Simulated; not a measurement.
**Relaxing platinum (fcc)**

Theory: DFT, PBEsol, plane waves (420 eV) with PAW, scalar-relativistic. The PAW files were generated under PBE, with cores re-solved for the functional.

k-point mesh 14×14×14, Fermi-Dirac smearing 0.1 eV, no spin polarisation. Cell and atoms relax.

Starting structure:

```
Pt
1.0
     0.00000    1.96155    1.96155
     1.96155    0.00000    1.96155
     1.96155    1.96155    0.00000
Pt
1
Direct
  0.00000 0.00000 0.00000
```

Q: The pressure at the start is -0.8 GPa. By how much does the volume change?

A: From 15.09 to 15.05 Å³ per atom, -0.3 %. The final cell has a = 3.919 Å.

Q: How much energy does the relaxation gain?

A: 0.1 meV per atom.

Path of the relaxation (the plane waves are chosen anew near the end, which can shift the energy a little):

```json
{"step": "0", "E − E(final) (meV/atom)": "0.11", "V (Å³/atom)": "15.095", "P (GPa)": "-0.81", "max force (eV/Å)": "0.000"}
{"step": "1", "E − E(final) (meV/atom)": "-0.02", "V (Å³/atom)": "15.052", "P (GPa)": "-0.01", "max force (eV/Å)": "0.000"}
{"step": "2", "E − E(final) (meV/atom)": "0.00", "V (Å³/atom)": "15.052", "P (GPa)": "-0.01", "max force (eV/Å)": "0.000"}
```

Cost: a run of the PBEsol relaxation behind this took 2.4 s on 4 threads (processor not recorded). The program was a development build.
